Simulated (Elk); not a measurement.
Crystal: GaN.

```
Ga N
1.0
     0.00000    2.25350    2.25350
     2.25350    0.00000    2.25350
     2.25350    2.25350    0.00000
Ga N
1 1
Direct
  0.00000 0.00000 0.00000
  0.25000 0.25000 0.25000
```

The cell is a database's computed one.

Base run:

| Quantity | Value |
| --- | --- |
| Program | Elk 11.2.3 (patched build) |
| Functional | PBE |
| Potentials or basis | APW+lo converged |
| rgkmax | 10 |
| k mesh | 10 × 10 × 10 |
| Occupations | fermi-dirac, width 0.05 eV |
| Spin | no spin polarisation |

Its results: band gap on the k mesh 1.73 eV, direct.

Question: The run is repeated on the same cell with these changes: functional from PBE to PBEsol; muffin-tin radii from Ga 1.96, N 1.47 bohr to N 1.47, Ga 1.96 bohr. What comes out?

Answer: Band gap on the k mesh 1.68 eV, direct.

A k mesh can miss the band edges.

Not every run made on this cell is shown here.

Of two timed runs behind this (inputs of 2 atoms), the shorter took 2.1 min of wall time and the longer 2.6 min, on 4 threads of Arm Neoverse V2 or Intel Xeon Platinum 8259CL (Skylake/Cascade Lake). The hosts were shared with other jobs.
